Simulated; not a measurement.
**TiAl$_{3}$: checking dH/dP = V**

All numbers below come from DFT PBEsol, scalar-relativistic, plane waves, PAW. Run with 420 eV cutoff, 10×10×10 k-mesh, Gaussian smearing of 0.10 eV, no spin polarisation.

Starting point, cell and atoms relaxed:

```xyz
4
Lattice="3.9483 0.0000 0.0000 0.0000 3.9483 0.0000 0.0000 0.0000 3.9483" Properties=species:S:1:pos:R:3 pbc="T T T"
Ti    0.0000    0.0000    0.0000
Al    1.9742    1.9742    0.0000
Al    1.9742    0.0000    1.9742
Al    0.0000    1.9742    1.9742
```

Cell and atoms were relaxed at each target pressure within the start's symmetry (Pm-3m), at zero temperature; other phases can be more stable under pressure. H = E + PV with P the target; E is the free energy at the smearing used, whose derivative the pressure is, per atom and counted from zero pressure. The mesh named is that at zero pressure; some other pressures ran on another.

```
P (GPa) V (Å³/atom) E − E0 (meV) H − H0 (meV)
      0       15.388           0.0           0.0
      1       15.257           0.4          95.6
      4       14.876           6.3         377.7
     12       14.074          45.4        1099.5
     25       13.089         157.7        2200.0
     50       11.806         450.5        4134.9
     90       10.502        1007.2        6906.8
```

**Question.** Thermodynamics gives dH/dP = V along a relaxed path. Integrate V over P by the trapezoid rule and compare with the computed enthalpies.

**Answer.** With 1 eV/Å³ = 160.22 GPa, each step adds the mean volume times ΔP / 160.22:
```csv
P (GPa),∫V dP (meV),H − H0 (meV),difference (meV)
1,95.6,95.6,0.0
4,377.8,377.7,0.1
12,1100.5,1099.5,1.0
25,2202.5,2200.0,2.5
50,4144.8,4134.9,9.9
90,6929.6,6906.8,22.8
```

V(P) curves upward, so the trapezoid rule runs high; integrating a smooth curve through the same points (P as a polynomial of degree 4 in ln V) puts that excess at about 23.1 meV at 90 GPa, against the 22.8 meV found.

**Question.** At 90 GPa, how much of the enthalpy change is stored energy and how much is the PV term?

**Answer.** E rises by 1007 meV/atom and PV is 90 × 10.502 / 160.22 = 5900 meV/atom, so PV makes 85 % of ΔH. So between rival structures at high pressure a small difference in volume can outweigh the difference in energy: 1 % of this volume is worth 59.0 meV/atom at this pressure.

**Question.** What bulk modulus do the lowest pressures give?

**Answer.** From the pressures that the runs reached, -1.07 GPa (15.539 Å³) and 0.96 GPa (15.257 Å³), B = −ΔP/Δln V = 2.03 / 0.0183 = 112 GPa, a mean over that range.

This form isn't the usual stable structure of the compound.

Run times: 8 of the runs behind this (inputs of 4 atoms) needed 7.2 to 19 s of wall time each (median 10 s), on one thread of Arm Neoverse V2 or Intel Xeon 6975P-C (Granite Rapids). Of these: PBEsol cell relaxation, 7.2 s. Launch command: `dft run input.yaml --threads 1 --pin off --max-ram 2560MiB --backend cpu --events-out ev --progress --plain --runs-dir out`. The hosts were shared with other jobs. The program was a development build.
